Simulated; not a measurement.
A run of the program is set up as follows.

Contents of input.yaml:

```yaml
crystal:
  lattice:
    - [3.63966418, 0.0, 0.0]
    - [-1.81983209, 3.1520416411, 0.0]
    - [0.0, 0.0, 6.05556247]
  atoms:
    - { symbol: Hf, position: [0.0, 0.0, 0.0] }
    - { symbol: S, position: [0.3333333333, 0.6666666667, 0.23604795] }
    - { symbol: S, position: [0.6666666667, 0.3333333333, 0.76395205] }
kpoints:
  mp_grid: { grid: [8, 8, 5] }
  band_path:
    path:
      - [0.0, 0.0, 0.0]
      - [0.5, 0.0, 0.0]
      - [0.3333333333, 0.3333333333, 0.0]
      - [0.0, 0.0, 0.0]
      - [0.0, 0.0, 0.5]
      - [0.5, 0.0, 0.5]
      - [0.3333333333, 0.3333333333, 0.5]
      - [0.0, 0.0, 0.5]
    npoints: 8
scf:
  occupations: { method: fermi_dirac, width: 0.05 }
hamiltonian:
  xc: r2scan
  pseudopotentials: { kind: all_electron, lapw: { basis_error: 0.002 } }
output:
  forces: true
  stress: true
  eigenvalues: true
```

Potentials or basis: all-electron LAPW, scalar-relativistic.

Run with:

```console
$ dft run input.yaml --threads 2 --pin off --max-ram 6144MiB --backend cpu --events-out ev --progress --plain --runs-dir out
```

(1) Predict the largest force.

(2) Estimate the band gap along the path.

(3) Predict the pressure.

Answers

(1) 0.075 eV/Å.

(2) 1.50 eV, indirect (least direct gap 2.32 eV).

(3) 0.7 GPa.

Caveat: spin-orbit coupling is left out, which moves the levels of the heavy elements.

**Experimental background.**

“Stress-Tuned Optical Transitions in Layered 1T-MX2 (M= Hf, Zr, Sn; X= S, Se) Crystals”, 2022, arxiv:2210.12074 quotes, for a bulk crystal of HfS2: band gap 1.96 eV (indirect).

Against the measured gap of HfS2, 1.96 eV (indirect; quoted in “Stress-Tuned Optical Transitions in Layered 1T-MX2 (M= Hf, Zr, Sn; X= S, Se) Crystals”, 2022, arxiv:2210.12074), the calculated 1.50 eV is off by -0.46 eV. Spin-orbit coupling on Hf is left out. The value is that of r2SCAN, without temperature or zero-point motion. The cell is a database's relaxed one, not the measured one, which moves gaps too.

The r2SCAN band structure behind this (3 atoms in its input) needed 23 s of wall time on 2 threads of Intel Xeon Platinum 8375C (Ice Lake), with a peak memory of 0.49 GiB. The host was shared, and the program was a development build.
